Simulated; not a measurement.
Crystal: BiClO.

```xyz
6
Lattice="3.8855 0.0000 0.0000 0.0000 3.8855 0.0000 0.0000 0.0000 7.3489" Properties=species:S:1:pos:R:3 pbc="T T T"
Bi    0.0000    1.9428    4.9308
Bi    1.9428    0.0000    2.4181
Cl    1.9428    0.0000    6.2671
Cl    0.0000    1.9428    1.0818
O     1.9428    1.9428    3.6745
O     0.0000    0.0000    3.6745
```

Base run:

- Program: an electronic-structure code
- Functional: revPBE
- Potentials or basis: built-in PAW
- Cutoff: 420 eV (not typed: the program's choice for these potentials)
- k mesh: 7 × 7 × 4
- Occupations: fermi-dirac, width 0.05 eV
- Spin: no spin polarisation

Its results: band gap on the k mesh 2.70 eV, indirect (least direct gap 3.08 eV); pressure 6.3 GPa; largest force 0.411 eV/Å.

Problem. After a change of settings the same cell gave: band gap on the k mesh 3.05 eV, indirect (least direct gap 3.47 eV); pressure 1.3 GPa; largest force 0.039 eV/Å. Which change was it?
A. functional from revPBE to r2SCAN; cutoff from 420 eV (not typed: the program's choice for these potentials) to 500 eV (not typed: the program's choice for these potentials)
B. functional from revPBE to BLYP
C. functional from revPBE to PBE; occupations from fermi-dirac, width 0.05 eV to gaussian, width 0.014 eV

Solution. A.

r2SCAN gives the wider gap, since meta-GGAs in the generalised Kohn-Sham scheme recover part of the derivative discontinuity.

Caveats: spin-orbit coupling is left out, which as a rule narrows the gap of such compounds by several tenths of an eV; the PAW data sets come from PBE, with cores solved anew for the run's functional, which leaves a small shift of forces and pressure.

Wall times with 6 atoms in the input: PBE single point (3 runs), 1.9 to 2.8 s each; r2SCAN band structure, 11 s; BLYP band structure, 22 s; revPBE band structure, 31 s. They ran on 2 threads of various Arm Neoverse and Intel Xeon processors. Launch command: `dft run input.yaml --threads 2 --pin off --max-ram 5632MiB --backend cpu --events-out ev --progress --plain --runs-dir out`. Each time covers all that its run computed. The hosts were shared, so the times are rough. The program was a development build.
